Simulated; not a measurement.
# NiS: the cost of one run

Program: an electronic-structure code. Level of theory: DFT PBE+U (U_eff = 1 eV on Ni d), plane waves, PAW. These are calculated values, not measurements.

**1. Starting point**

It takes space group R3m (No. 160, trigonal). The conventional cell has a = 9.607 Å, b = 9.607 Å, c = 3.143 Å, α = 90.00°, β = 90.00°, γ = 120.00°. Around Ni (site symmetry m) lie 5 S at 2.26 to 2.37 Å and 2 Ni at 2.53 Å. S (site symmetry m) has 5 Ni at 2.26 to 2.37 Å as nearest neighbours.

Structure file:

```
Ni S
1.0
     4.80355    2.77333    1.04780
    -4.80355    2.77333    1.04780
     0.00000   -5.54666    1.04780
Ni S
3 3
Direct
  0.38771 0.65096 0.38771
  0.38771 0.38771 0.65096
  0.65096 0.38771 0.38771
  0.11224 0.77552 0.11224
  0.11224 0.11224 0.77552
  0.77552 0.11224 0.11224
```

Magnetic order typed: ferromagnetic.

An earlier series on this cell reached its lowest free state from «random orbitals: drawn by pairs, first filling», perhaps among other starts (it ended without moments).

**2. Random orbitals: single harmonics, second filling**

The input, input.yaml:

```yaml
crystal:
  lattice:
    - [4.80354974, 2.77333074, 1.04780007]
    - [-4.80354974, 2.77333074, 1.04780007]
    - [0.0, -5.54666148, 1.04780007]
  atoms:
    - { symbol: Ni, position: [0.38771, 0.65096, 0.38771], spin: 0.3 }
    - { symbol: Ni, position: [0.38771, 0.38771, 0.65096], spin: 0.3 }
    - { symbol: Ni, position: [0.65096, 0.38771, 0.38771], spin: 0.3 }
    - { symbol: S, position: [0.11224, 0.77552, 0.11224] }
    - { symbol: S, position: [0.11224, 0.11224, 0.77552] }
    - { symbol: S, position: [0.77552, 0.11224, 0.11224] }
basis:
  ecutwfc: 420
  ecutrho_ratio: 4
kpoints:
  mp_grid: { grid: [6, 6, 6] }
hamiltonian:
  xc: pbe
  hubbard:
    sites:
      - { site: 0, l: d, u_eff: 1.0, starting_ns: [{ spin: up, occupation_matrix: s0up }, { spin: down, occupation_matrix: s0down }] }
      - { site: 1, l: d, u_eff: 1.0, starting_ns: [{ spin: up, occupation_matrix: s1up }, { spin: down, occupation_matrix: s1down }] }
      - { site: 2, l: d, u_eff: 1.0, starting_ns: [{ spin: up, occupation_matrix: s2up }, { spin: down, occupation_matrix: s2down }] }
    occupation_matrices:
      s0up:
        matrix:
          - [0.97, 0.0, 0.0, 0.0, 0.0]
          - [0.0, 0.97, 0.0, 0.0, 0.0]
          - [0.0, 0.0, 0.97, 0.0, 0.0]
          - [0.0, 0.0, 0.0, 0.97, 0.0]
          - [0.0, 0.0, 0.0, 0.0, 0.02]
      s0down:
        matrix:
          - [0.97, 0.0, 0.0, 0.0, 0.0]
          - [0.0, 0.02, 0.0, 0.0, 0.0]
          - [0.0, 0.0, 0.97, 0.0, 0.0]
          - [0.0, 0.0, 0.0, 0.97, 0.0]
          - [0.0, 0.0, 0.0, 0.0, 0.97]
      s1up:
        matrix:
          - [0.97, 0.0, 0.0, 0.0, 0.0]
          - [0.0, 0.97, 0.0, 0.0, 0.0]
          - [0.0, 0.0, 0.97, 0.0, 0.0]
          - [0.0, 0.0, 0.0, 0.97, 0.0]
          - [0.0, 0.0, 0.0, 0.0, 0.02]
      s1down:
        matrix:
          - [0.97, 0.0, 0.0, 0.0, 0.0]
          - [0.0, 0.97, 0.0, 0.0, 0.0]
          - [0.0, 0.0, 0.02, 0.0, 0.0]
          - [0.0, 0.0, 0.0, 0.97, 0.0]
          - [0.0, 0.0, 0.0, 0.0, 0.97]
      s2up:
        matrix:
          - [0.97, 0.0, 0.0, 0.0, 0.0]
          - [0.0, 0.97, 0.0, 0.0, 0.0]
          - [0.0, 0.0, 0.97, 0.0, 0.0]
          - [0.0, 0.0, 0.0, 0.97, 0.0]
          - [0.0, 0.0, 0.0, 0.0, 0.02]
      s2down:
        matrix:
          - [0.97, 0.0, 0.0, 0.0, 0.0]
          - [0.0, 0.02, 0.0, 0.0, 0.0]
          - [0.0, 0.0, 0.97, 0.0, 0.0]
          - [0.0, 0.0, 0.0, 0.97, 0.0]
          - [0.0, 0.0, 0.0, 0.0, 0.97]
    ns_hold: { iters: 12 }
scf:
  occupations: { method: gaussian, width: 0.05 }
  lower_state_search: "off"
  max_iter: 150
output:
  forces: true
  stress: true
  eigenvalues: true
  populations: true
  hubbard: { sites: [{ site: 0, l: d }, { site: 1, l: d }, { site: 2, l: d }] }
magnetization:
  spin_polarized: true
```

The typed matrices put 0.97 on the chosen orbitals and 0.02 on the others, and are held for 12 cycles.

The run is started by

```bash
> dft run input.yaml --threads 4 --pin off --max-ram 6144MiB --backend cpu --events-out ev --progress --plain --runs-dir out
```

**Question.** How long does this run take on 4 threads of Arm Neoverse V1, shared host, and how much memory does it need?

About 55 s, with a peak of 0.75 GiB.
